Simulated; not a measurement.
**TiAu: how the settings move a single-point run**

How sensitive is a single-point run of TiAu to its settings? A reference run comes first, then one run with altered input.

Method: reference: DFT, PBE, all-electron LAPW, scalar-relativistic.

## 1. The system as given

The structure is orthorhombic, space group Pmma (No. 51). Conventional cell: a = 4.877 Å, b = 3.123 Å, c = 5.228 Å, α = 90.00°, β = 90.00°, γ = 90.00°. Ti (site symmetry mm2) is surrounded by 8 Au at 2.99 to 3.06 Å and 4 Ti at 3.08 to 3.12 Å. Au (site symmetry mm2) has 8 Ti at 2.99 to 3.06 Å and 4 Au at 3.05 to 3.12 Å as nearest neighbours.

Coordinates:

```
CELL_PARAMETERS angstrom
4.87685 0.00000 0.00000
0.00000 3.12282 0.00000
0.00000 0.00000 5.22814
ATOMIC_POSITIONS crystal
Ti 0.25000 0.00000 0.82019
Ti 0.75000 0.00000 0.17981
Au 0.25000 0.50000 0.32411
Au 0.75000 0.50000 0.67589
```

## 2. The reference run

input.yaml

```yaml
crystal:
  lattice:
    - [4.8768465495, 0.0, 0.0]
    - [0.0, 3.1228183613, 0.0]
    - [0.0, 0.0, 5.2281448689]
  atoms:
    - { symbol: Ti, position: [0.25, 0.0, 0.82019051], spin: 1.0 }
    - { symbol: Ti, position: [0.75, 0.0, 0.17980949], spin: 1.0 }
    - { symbol: Au, position: [0.25, 0.5, 0.32411048] }
    - { symbol: Au, position: [0.75, 0.5, 0.67588952] }
magnetization:
  spin_polarized: true
kpoints:
  mp_grid: { grid: [6, 10, 6] }
scf:
  occupations: { method: fermi_dirac, width: 0.03 }
hamiltonian:
  xc: pbe
  pseudopotentials: { kind: all_electron, lapw: { basis_error: 0.001 } }
output:
  forces: true
  stress: true
  eigenvalues: false
  populations: true
```

Started as:

```bash
$ dft run input.yaml --threads 2 --pin off --max-ram 6144MiB --backend cpu --events-out ev --progress --plain --runs-dir out
```

Excerpt of the output:

```text
[...]
Basis set: ecut = 217.15779436712447 eV, 577 PW (Γ), exchange–correlation at level 2
[...]
Magnetic group: BNS 51.289 (UNI 387), of the structure as read, at distance tolerance 4.3e-5 Å
k-points: 96 of 360
[...]
SCF iter   1: F=—  HF=-1080919.916120 eV  |F-HF|=—  |Δ(HF+E_count)|=         —  Δρ=2.34e-2 (↑1.97e-2 ↓2.34e-2)  dr2=3.44e0  dr2_m=3.35e-2  M=1.349 μB ∫|m|=1.401 μB  β_m=0.30  ethr=3.81e-3  ⟨swp⟩=2.0  Hψ=70272  notcnv=0
[...]
preconditioner: auto → Kerker (q_TF=auto, 2.785 Å⁻¹)  [metal: Δε(μ)=0.004 eV  Ē_g=5.361 eV  σ=0.030 eV  W_gap=0.03  n_scr=34 (ndim 8)  ℏωp=22.8 eV  f_vac=0.000  D(μ)=4.74/eV (n_scr^D=46)]
[...]
SCF iter   2: F=—  HF=-1080917.369778 eV  |F-HF|=—  |Δ(HF+E_count)|=    2.55e0  Δρ=7.35e-3 (↑7.35e-3 ↓6.02e-3)  dr2=1.70e-1  dr2_m=7.70e-3  M=1.805 μB ∫|m|=1.827 μB  β_m=0.29  ethr=1.89e-4  ⟨swp⟩=2.0  Hψ=56309  notcnv=0
[...]
SCF iter  12: F=—  HF=-1080917.468168 eV  |F-HF|=—  |Δ(HF+E_count)|=   5.98e-8  Δρ=2.82e-6 (↑2.38e-6 ↓2.82e-6)  dr2=4.04e-8  dr2_m=6.54e-10  M=2.333 μB ∫|m|=2.362 μB  β_m=0.78  ethr=1.02e-10  ⟨swp⟩=3.0  Hψ=32658  notcnv=0
SCF iter  13: F=-1080917.468168 eV  HF=-1080917.468168 eV  |F-HF|=2.14e-8  |Δ(HF+E_count)|=   2.24e-8  Δρ=1.59e-6 (↑1.59e-6 ↓1.31e-6)  dr2=1.84e-8  dr2_m=8.57e-11  M=2.333 μB ∫|m|=2.362 μB  ethr=4.49e-11  ⟨swp⟩=2.1  Hψ=31809  notcnv=0
[...]
SCF converged after 13 iterations
Magnetization: 2.3326 μB (46.1663 up, 43.8337 down)
[...]
Free energy (F): -1080917.468168 eV
[...]
E sigma→0 (E₀):  -1080917.460837 eV
[...]
Fermi energy:    16.455553 eV
[...]
  P = ⅓ Tr σ = -14.3424 GPa (-143.424 kbar)
[...]
```

Wall time 1.9 min (2 threads of Arm Neoverse V2, shared host); peak memory 1.5 GiB.

## 3. Changed: occupations.method cold, occupations.width 0.025

Changes to input.yaml since step 2:

```diff
@@ -15,3 +15,3 @@
 scf:
-  occupations: { method: fermi_dirac, width: 0.03 }
+  occupations: { method: cold, width: 0.025 }
 hamiltonian:
```

Started as:

```bash
$ dft run input.yaml --threads 2 --pin off --max-ram 6144MiB --backend cpu --events-out ev --progress --plain --runs-dir out
```

The log of the run:

```text
settings of this run that can trade accuracy for cost: output.eigenvalues: false. Do not mix this run's numbers with those of runs without the same settings; the input reference describes each key
Ti: projections on atomic orbitals take those of the free atom 1s2 2s2 2p6 3s2 3p6 3d2 4s2, of charge +0.00 (hamiltonian.pseudopotentials.projection_atoms)
Au: projections on atomic orbitals take those of the free atom 1s2 2s2 2p6 3s2 3p6 3d10 4s2 4p6 4d10 4f14 5s2 5p6 5d10 6s1, of charge +0.00 (hamiltonian.pseudopotentials.projection_atoms)
LAPW: plane waves up to 7.550 Å⁻¹, error target 1.0e-3 eV per atom; small_component_spin mean_spin; Ti in spheres of 1.465 Å, 12 of its electrons in bands, Dirac shells []; Au in spheres of 1.527 Å, 33 of its electrons in bands, Dirac shells []
Engine: dft
Pseudopotentials: kind: all_electron
Pseudopotential: Ti, LAPW, valence charge 12, Koelling and Harmon's equation, gaussian nucleus
Pseudopotential: Au, LAPW, valence charge 33, Koelling and Harmon's equation, gaussian nucleus
Functional definition: PBE
  parameter kappa = 0.804
  parameter beta = 0.06672455060314922
  exchange = pbe_x(kappa = kappa, mu = beta*pi^2/3)
  correlation = pbe_c(beta = beta)
Crystal: 4 atoms, lattice volume = 79.622 Å³
Basis set: ecut = 217.15779436712447 eV, 577 PW (Γ), exchange–correlation at level 2
Bands: 56, of which v1, the nominal top of the filled ones, is band 45 counted from 1 (44 counted from 0)
Symmetry: 8 space group operations
Space group: Pmma (ITA 51), of the structure as read, at distance tolerance 4.3e-5 Å
Magnetic group: BNS 51.289 (UNI 387), of the structure as read, at distance tolerance 4.3e-5 Å
k-points: 96 of 360
Non-local potential: Ti, projectors of the file, none
Non-local potential: Au, projectors of the file, none
Initial density: superposition of atomic densities (chi_scale 0.1, normalization cell, long waves kept (reshape's long-wave potential 0.01 eV rms))
Starting moments: Σ|m| = 2 μB on 2 of 4 sites
Initial wavefunctions: plane waves of lowest kinetic energy (no species holds an atomic orbital)
Functional: x = pbe(κ = 0.804, μ = 0.2195149727645171), c = pbe(β = 0.06672455060314922)
iter 1 solved again at ethr=3.81e-3 eV; its pass at ethr=1.00e-1 eV (dr2=3.43e0 eV) is discarded
SCF iter   1: F=—  HF=-1080919.909601 eV  |F-HF|=—  |Δ(HF+E_count)|=         —  Δρ=2.34e-2 (↑1.97e-2 ↓2.34e-2)  dr2=3.43e0  dr2_m=3.26e-2  M=1.360 μB ∫|m|=1.413 μB  β_m=0.30  ethr=3.81e-3  ⟨swp⟩=2.0  Hψ=70272  notcnv=0
Mixer restart at iter 1: flushing history
preconditioner: auto → Kerker (q_TF=auto, 2.785 Å⁻¹)  [metal: Δε(μ)=0.003 eV  Ē_g=5.361 eV  σ=0.025 eV  W_gap=0.08  n_scr=34 (ndim 8)  ℏωp=22.8 eV  f_vac=0.000  D(μ)=4.65/eV (n_scr^D=42)]
spin=Collinear: Kerker preconditioning applied to the charge; magnetization (m = ρ↑ − ρ↓) channel mixes plain (no charge-response kernel on spin).
iter 2 solved again at ethr=1.89e-4 eV; its pass at ethr=3.81e-3 eV (dr2=1.70e-1 eV) is discarded
SCF iter   2: F=—  HF=-1080917.363324 eV  |F-HF|=—  |Δ(HF+E_count)|=    2.55e0  Δρ=7.43e-3 (↑7.43e-3 ↓6.03e-3)  dr2=1.70e-1  dr2_m=7.92e-3  M=1.788 μB ∫|m|=1.813 μB  β_m=0.29  ethr=1.89e-4  ⟨swp⟩=2.0  Hψ=56449  notcnv=0
SCF iter   3: F=—  HF=-1080917.380705 eV  |F-HF|=—  |Δ(HF+E_count)|=         —  Δρ=5.35e-3 (↑5.35e-3 ↓5.30e-3)  dr2=1.23e-1  dr2_m=7.09e-3  M=1.980 μB ∫|m|=2.007 μB  β_m=0.38  ethr=1.89e-4  ⟨swp⟩=2.0  Hψ=33795  notcnv=0
the basis was enlarged: its passes take 2.5 MiB over the memory plan, 2 of 2 planned eigensolver slots
SCF iter   4: F=—  HF=-1080917.429989 eV  |F-HF|=—  |Δ(HF+E_count)|=   4.93e-2  Δρ=3.67e-3 (↑3.67e-3 ↓3.66e-3)  dr2=6.07e-2  dr2_m=4.28e-3  M=2.103 μB ∫|m|=2.134 μB  β_m=0.69  ethr=1.36e-4  ⟨swp⟩=2.1  Hψ=33812  notcnv=0
SCF iter   5: F=—  HF=-1080917.462806 eV  |F-HF|=—  |Δ(HF+E_count)|=   3.28e-2  Δρ=1.70e-3 (↑1.53e-3 ↓1.70e-3)  dr2=7.22e-3  dr2_m=1.33e-3  M=2.289 μB ∫|m|=2.319 μB  β_m=0.72  ethr=6.75e-5  ⟨swp⟩=2.9  Hψ=34377  notcnv=0
SCF iter   6: F=—  HF=-1080917.461916 eV  |F-HF|=—  |Δ(HF+E_count)|=   8.90e-4  Δρ=7.60e-4 (↑7.60e-4 ↓7.33e-4)  dr2=1.19e-3  dr2_m=3.02e-4  M=2.339 μB ∫|m|=2.368 μB  β_m=0.86  ethr=8.02e-6  ⟨swp⟩=2.5  Hψ=32619  notcnv=0
SCF iter   7: F=—  HF=-1080917.461622 eV  |F-HF|=—  |Δ(HF+E_count)|=   2.94e-4  Δρ=1.99e-4 (↑1.99e-4 ↓1.90e-4)  dr2=1.36e-4  dr2_m=1.49e-5  M=2.348 μB ∫|m|=2.377 μB  β_m=0.85  ethr=1.32e-6  ⟨swp⟩=2.2  Hψ=31767  notcnv=0
SCF iter   8: F=—  HF=-1080917.461590 eV  |F-HF|=—  |Δ(HF+E_count)|=   3.22e-5  Δρ=8.89e-5 (↑6.95e-5 ↓8.89e-5)  dr2=3.99e-5  dr2_m=6.67e-7  M=2.341 μB ∫|m|=2.370 μB  β_m=0.77  ethr=1.51e-7  ⟨swp⟩=3.0  Hψ=32135  notcnv=0
SCF iter   9: F=—  HF=-1080917.460773 eV  |F-HF|=—  |Δ(HF+E_count)|=         —  Δρ=6.32e-5 (↑5.76e-5 ↓6.32e-5)  dr2=1.05e-5  dr2_m=1.39e-6  M=2.350 μB ∫|m|=2.378 μB  β_m=0.77  ethr=4.43e-8  ⟨swp⟩=2.8  Hψ=32014  notcnv=0
Mixer restart at iter 9: flushing history
iteration 9: the input's own smearing fills from here on; a Gaussian of 0.025 eV has filled iterations ahead of it
SCF iter  10: F=—  HF=-1080917.460789 eV  |F-HF|=—  |Δ(HF+E_count)|=   1.57e-5  S|Δr|=    0.00e0  Δρ=7.01e-5 (↑7.01e-5 ↓4.49e-5)  dr2=2.07e-5  dr2_m=7.22e-7  M=2.352 μB ∫|m|=2.380 μB  β_m=0.44  ethr=1.16e-8  ⟨swp⟩=3.0  Hψ=32790  notcnv=0  recentre
SCF iter  11: F=—  HF=-1080917.460777 eV  |F-HF|=—  |Δ(HF+E_count)|=   1.17e-5  S|Δr|=    0.00e0  Δρ=4.90e-5 (↑4.06e-5 ↓4.90e-5)  dr2=9.36e-6  dr2_m=5.07e-7  M=2.351 μB ∫|m|=2.378 μB  β_m=0.49  ethr=1.16e-8  ⟨swp⟩=2.2  Hψ=31782  notcnv=0
SCF iter  12: F=—  HF=-1080917.460776 eV  |F-HF|=—  |Δ(HF+E_count)|=   8.25e-7  S|Δr|=    0.00e0  Δρ=1.83e-5 (↑1.18e-5 ↓1.83e-5)  dr2=7.29e-7  dr2_m=8.30e-8  M=2.352 μB ∫|m|=2.380 μB  β_m=0.54  ethr=1.04e-8  ⟨swp⟩=2.4  Hψ=31842  notcnv=0
SCF iter  13: F=—  HF=-1080917.460777 eV  |F-HF|=—  |Δ(HF+E_count)|=   2.53e-7  S|Δr|=    0.00e0  Δρ=6.06e-6 (↑4.22e-6 ↓6.06e-6)  dr2=1.72e-7  dr2_m=2.01e-9  M=2.352 μB ∫|m|=2.380 μB  β_m=0.55  ethr=8.10e-10  ⟨swp⟩=3.0  Hψ=32621  notcnv=0
SCF iter  14: F=-1080917.460777 eV  HF=-1080917.460777 eV  |F-HF|=2.63e-8  |Δ(HF+E_count)|=   4.84e-8  S|Δr|=    0.00e0  Δρ=2.99e-6 (↑2.79e-6 ↓2.99e-6)  dr2=5.69e-8  dr2_m=6.68e-10  M=2.353 μB ∫|m|=2.380 μB  ethr=1.91e-10  ⟨swp⟩=2.0  Hψ=31719  notcnv=0
SCF 1 converged in 14 iterations: F = -1080917.460777 eV  dr2 = 5.69e-8
this state was not tested for a lower state beside it, because cold or Methfessel-Paxton smearing, or corrected tetrahedra, fill the levels in a way that the test cannot read (fill_not_monotonic; see scf.lower_state_search)
SCF converged after 14 iterations
Magnetization: 2.3527 μB (46.1763 up, 43.8237 down)
Absolute magnetization: 2.3804 μB (∫|ρ↑−ρ↓|)
Spin contamination: 0.0286 ħ² per cell (⟨S²⟩ above its minimum at these occupations)
Per-site moments (μB) at R_I (Å): [(1.0059725961567185, 1.4650469822347085), (1.0059725961567185, 1.4650469822347085), (0.0444479336346717, 1.5271204167983286), (0.0444479336346717, 1.5271204167983286)]
Free energy (F): -1080917.460777 eV
Harris-Foulkes:  -1080917.460777 eV  (|F-HF|=2.63e-8)
Internal energy: -1080917.461067 eV  (E = F + TS)
E sigma→0 (E₀):  -1080917.460874 eV
Entropy (-TS):   0.000291 eV (0.073 meV/atom)
Fermi energy:    16.452218 eV
--- Per-component energies (eV) ---
  E_band       = -2570.716130
  E_kinetic    = 1225937.468092
  E_xc         = -22120.629627
  E_electrostatic = -2284734.299533  (all electrons and nuclei)
  E_smearing   = 0.000291  (= −TS)
  E_closure    = 0.000000  (closes the sum)
  E_atoms      = -1080896.568661  (free atoms, spherical and without spin; not in F)
  Σ components = -1080917.460777   (vs F -1080917.460777, Δ=0.00e0)
  Basis errors (estimates in eV, not in F): energy 2.1e-4 per atom: plane waves 1.5e-4 (7.5e-5 summed), levels above the bands 0.0e0, relativity 4.0e-8, radial functions 6.3e-5, core shells 1.0e-6; eigenvalues (radial functions only) 8.6e-7; not estimated: angular momenta, meshes, grids; target (lapw.basis_error) 1.0e-3; muffin-tin radii Ti 1.465 Å, Au 1.527 Å
--- Forces (eV/Å), atoms counted from 1 ---
  atom   1  Ti     0.00000000     0.00000000    -0.10928117
  atom   2  Ti     0.00000000     0.00000000     0.10928117
  atom   3  Au     0.00000000     0.00000000    -0.08762123
  atom   4  Au     0.00000000     0.00000000     0.08762123
  max |Σ_I F_I| component: 0.00e0 eV/Å
--- Stress (GPa, compression-positive) ---
      -15.082144       0.000000       0.000000
        0.000000     -12.531839       0.000000
        0.000000       0.000000     -15.389235
  P = ⅓ Tr σ = -14.3344 GPa (-143.344 kbar)
--- Löwdin populations: 4 sites ---
  site symbol       q [e]    m [muB]
     0     Ti     21.7787     1.1387
     1     Ti     21.7787     1.1387
     2     Au     78.8460     0.0092
     3     Au     78.8460     0.0092
  spilling = 0.003716 (of n_electrons = 202.000000)
settings of this run that can trade accuracy for cost: output.eigenvalues: false. Do not mix this run's numbers with those of runs without the same settings; the input reference describes each key
```

Run time: 2.2 min. Hardware: 2 threads of Arm Neoverse V2, shared host; peak memory 1.5 GiB.

Changing the smearing hardly moves the energy: 0.0 meV/atom. Cost: 14 SCF cycles against 13.

## 4. Side by side

| run | ending | energy change | pressure (GPa) | abs. moment (μB) | force (eV/Å) | cycles | time |
| --- | --- | --- | --- | --- | --- | --- | --- |
| reference | converged | 0 | -14.3 | 2.36 | 0.12 | 13 | 1.9 min |
| 1: occupations.method cold, occupations.width 0.025 | converged | 0.0 meV/atom (σ→0) | -14.3 | 2.38 | 0.11 | 14 | 2.2 min |

Residual by cycle in the longest SCF loop of each run; runs are numbered as in the table. The quantity is the density residual dr2, in eV.

| cycle | reference | run 1 |
| --- | --- | --- |
| 1 | 3.44 | 3.43 |
| 2 | 0.17 | 0.17 |
| 3 | 0.123 | 0.123 |
| 5 | 0.00657 | 0.00722 |
| 6 | 0.00121 | 0.00119 |
| 7 | 1.4e-4 | 1.4e-4 |
| 8 | 3.3e-5 | 4.0e-5 |
| 9 | 7.9e-6 | 1.0e-5 |
| 10 | 2.2e-6 | 2.1e-5 |
| 12 | 4.0e-8 | 7.3e-7 |
| 13 | 1.8e-8 | 1.7e-7 |
| 14 | - | 5.7e-8 |

Changing the smearing hardly moves the energy: 0.0 meV/atom. Cost: 14 SCF cycles against 13. The structure is not at rest: the sound run finds -14 GPa, so these are no properties of the relaxed crystal. 
